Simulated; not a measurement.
The system is SrTl.

```
Tl Sr
1.0
     4.03200    0.00000    0.00000
     0.00000    4.03200    0.00000
     0.00000    0.00000    4.03200
Tl Sr
1 1
Direct
  0.50000 0.50000 0.50000
  0.00000 0.00000 0.00000
```

Base run:

* Program: an electronic-structure code
* Functional: RPBE
* Potentials or basis: all-electron LAPW, scalar-relativistic
* Cutoff: 137 eV (chosen from the basis error)
* Basis error allowed: 0.001 eV/atom
* k mesh: 7 × 7 × 7
* Occupations: gaussian, width 0.05 eV
* Spin: no spin polarisation

Its results: band gap on the k mesh none (metal or under the smearing width); pressure 2.9 GPa.

The run is repeated on the same cell with these changes: functional from RPBE to PBE; occupations from gaussian, width 0.05 eV to gaussian, width 0.1 eV. What comes out?

Band gap on the k mesh none (metal or under the smearing width); pressure 1.4 GPa.

Wall times with 2 atoms in the input: RPBE single point, 6.7 s; PBE single point, 7.1 s. They ran on one thread of Arm Neoverse V1. The times give a sense of scale, and aren't a controlled comparison. The hosts were shared, and the program was a development build.
